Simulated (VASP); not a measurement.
# Settings for WS₂: relaxation of the atoms

WS₂, P1 (no. 1), 12 atoms in the cell. PBE, relaxation of the atoms; PAW potentials W_sv, S (PBE set). VASP 6.6.1.

Wanted: energy within 1 meV/atom; two shortest distances of each atom within 0.01 Å.

POSCAR:
```
WS2
1.0
    3.1800000000      0.0000000000      0.0000000000
   -1.5900000000      2.7539607800      0.0000000000
    0.0000000000      0.0000000000     25.0000000000
W S
4 8
Direct
    0.6858520000      0.3516770000      0.3753950000
    0.6509840000      0.3537840000      0.8757160000
    0.3302660000      0.6789600000      0.1254890000
    0.3414200000      0.6650560000      0.6259940000
    0.6498940000      0.3269090000      0.1856430000
    0.6815340000      0.3320070000      0.6861680000
    0.3143840000      0.6578700000      0.4370010000
    0.3449280000      0.6968960000      0.9397690000
    0.5851590000      0.2834850000      0.0614950000
    0.6614770000      0.3363820000      0.5625810000
    0.3668080000      0.6363650000      0.3109320000
    0.3872950000      0.6806100000      0.8138160000
```

The series start from Force threshold EDIFFG (eV/Å): -0.02; Electronic threshold EDIFF (eV): 1e-6; Relaxation method: conjugate gradient, POTIM 0.5; Mixing and least electronic steps: default. Each series keeps the choices made before it, and each single choice may use up half of a tolerance.

## Force threshold EDIFFG (eV/Å)

| Force threshold EDIFFG (eV/Å) | Energy less reference (meV/atom) | Two shortest distances of each atom, largest deviation (Å) |
|---|---|---|
| -0.1 | 0.3 | 0.004 |
| -0.05 | 0.3 | 0.001 |
| -0.03 | 0.3 | 0.001 |
| -0.02 | 0.3 | 0.001 |
| -0.01 | 0.0 | 0.000 |
| -0.005 | 0.0 | 0.000 |
| -0.002 (reference) | 0.0 | 0.000 |

Chosen: -0.1, the loosest value from which every tighter one stays within half of the tolerance.

## Electronic threshold EDIFF (eV)

| Electronic threshold EDIFF (eV) | Energy less reference (meV/atom) | Two shortest distances of each atom, largest deviation (Å) | SCF iterations | Time (s) |
|---|---|---|---|---|
| 0.001 | 0.0 | 0.000 | 40 | 48 |
| 0.0001 | 0.0 | 0.000 | 53 | 68 |
| 1e-5 | 0.0 | 0.000 | 69 | 70 |
| 1e-6 | 0.0 | 0.000 | 81 | 87 |
| 1e-7 (reference) | 0.0 | 0.000 | 95 | 94 |

Chosen: 0.001.

## Relaxation method

| Relaxation method | Energy less reference (meV/atom) | Two shortest distances of each atom, largest deviation (Å) | SCF iterations | Time (s) |
|---|---|---|---|---|
| conjugate gradient, POTIM 0.5 | 0.0 | 0.000 | 40 | 48 |
| conjugate gradient, POTIM 0.2 | 0.0 | 0.001 | 38 | 47 |
| conjugate gradient, POTIM 1.0 | 0.0 | 0.002 | 52 | 55 |
| quasi-Newton, POTIM 0.5 | 0.0 | 0.001 | 33 | 35 |
| quasi-Newton, POTIM 0.3, 10 steps kept | 0.0 | 0.003 | 27 | 34 |
| quasi-Newton, POTIM 0.5, at least 5 electronic steps | 0.0 | 0.002 | 38 | 39 |
| damped dynamics, POTIM 0.2, SMASS 0.4 | -0.1 | 0.001 | 75 | 83 |
| damped dynamics, POTIM 0.4, SMASS 0.8 | 0.0 | 0.001 | 52 | 54 |
| velocity quench, POTIM 0.1 | 0.0 | 0.001 | 40 | 42 |

Chosen: quasi-Newton, POTIM 0.3, 10 steps kept; it saves 14.2 s of 48.

## Mixing and least electronic steps

| Mixing and least electronic steps | Energy less reference (meV/atom) | Two shortest distances of each atom, largest deviation (Å) | SCF iterations | Time (s) |
|---|---|---|---|---|
| default | 0.0 | 0.000 | 27 | 34 |
| MAXMIX 40 | 0.1 | 0.001 | 27 | 28 |
| NELMIN 4 | 0.0 | 0.001 | 29 | 30 |
| NELMIN 4, MAXMIX 40 | 0.0 | 0.001 | 29 | 29 |
| ALGO Fast | 0.2 | 0.003 | 33 | 29 |

Chosen: default; no other choice that stays within half of the tolerance saves 30 % of the time.

## All choices together

| Input | Energy less reference (meV/atom) | Two shortest distances of each atom, largest deviation (Å) | Time (s) |
|---|---|---|---|
| program defaults (naive) | 0.3 | 0.003 | 69 |
| chosen settings | 0.3 | 0.005 | 34 |
| reference settings throughout | 0.0 | 0.000 | 662 |

The tolerance is met.

## The input

INCAR:
```
ALGO = Normal
EDIFF = 0.001
EDIFFG = -0.1
ENCUT = 300
IBRION = 1
ISIF = 2
ISMEAR = 0
KPAR = 8
LASPH = T
LCHARG = F
LREAL = F
LWAVE = F
NELM = 100
NFREE = 10
NSW = 150
POTIM = 0.3
PREC = Normal
SIGMA = 0.05
```

KPOINTS:
```
k-points
0
Gamma
  6 6 1
```

Commands:
```
cat potpaw_PBE.64/W_sv/POTCAR potpaw_PBE.64/S/POTCAR > POTCAR
mpirun -np 8 vasp_std > vasp.out
```

The naive input happens to agree within the tolerance here, in 69 s.

Limits: the start was distorted on purpose (atoms moved at random), so the space group given is the start's and not the crystal's.

The chosen input took VASP 6.6.1 34 s on 8 cores (Intel Xeon Platinum 8488C (Sapphire Rapids)), a shared host.

## An input that fails: ionic step far too long

VASP's message: internal error in: us.F  at line: 1398 internal ERROR SETYLM_AUG: 26 -24 4 4 25 1 -25 If you are not a developer, you should not encounter this problem. Please submit a bug report.

Changes against the starting input:
```
- NELM = 100
- IBRION = 2
- NSW = 150
- POTIM = 0.5
+ NELM = 60
+ IBRION = 3
+ NSW = 30
+ POTIM = 5.0
+ SMASS = 0.4
```
